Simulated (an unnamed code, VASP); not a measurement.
**One calculation of Cr, two programs**

```
Cr
1.0
    -1.39506    1.39506    1.39506
     1.39506   -1.39506    1.39506
     1.39506    1.39506   -1.39506
Cr
1
Direct
  0.00000 0.00000 0.00000
```

Alike in both runs: functional LDA; k mesh 10 × 10 × 10; occupations gaussian, width 0.1 eV; no spin polarisation.

The unnamed code relaxed the structure, and its values are those at the end. VASP's run is a single point on that final structure, the one shown.

|  | VASP | unnamed code |
| --- | --- | --- |
| version | VASP 6.6.1 | unnamed code |
| potentials or method | VASP PAW LDA potentials, release 64 (Cr_pv) | scalar-relativistic, plane waves, PAW |
| plane-wave cutoff (eV) | 520 | 420 |
| valence electrons in the cell | 12 | 14 |

The unnamed code gave:

```
gap on the k mesh at the Fermi level (eV) : none
pressure (GPa)                            : -0.1
```

Question: Estimate VASP's values.

Answer: gap on the k mesh at the Fermi level (eV): none; pressure (GPa): 0.0.

A gap of «none» marks a metal or a gap that the smearing closes. The two sets of potentials don't hold the same shells in valence.

Caveats: the run has no spin polarisation. Spin polarisation is off, so any magnetic state and its effect on volume and gap are missing.

Time and hardware:

|  | unnamed code | VASP |
| --- | --- | --- |
| wall time | 0.74 s | not given |
| run on | 4 threads | 1 core |
| processor | Intel Xeon 6975P-C (Granite Rapids) | Intel Xeon Platinum 8259CL (Skylake/Cascade Lake) |
| launch command | `dft run input.yaml --threads 4 --pin off --max-ram 8192MiB --backend cpu --events-out ev --progress --plain --runs-dir out` | `mpirun -np 1 vasp_std > vasp.out` |

Each run was timed once on a shared host, so it is rough. The unnamed code's time covers its whole relaxation, of 5 steps. The unnamed code was a development build.
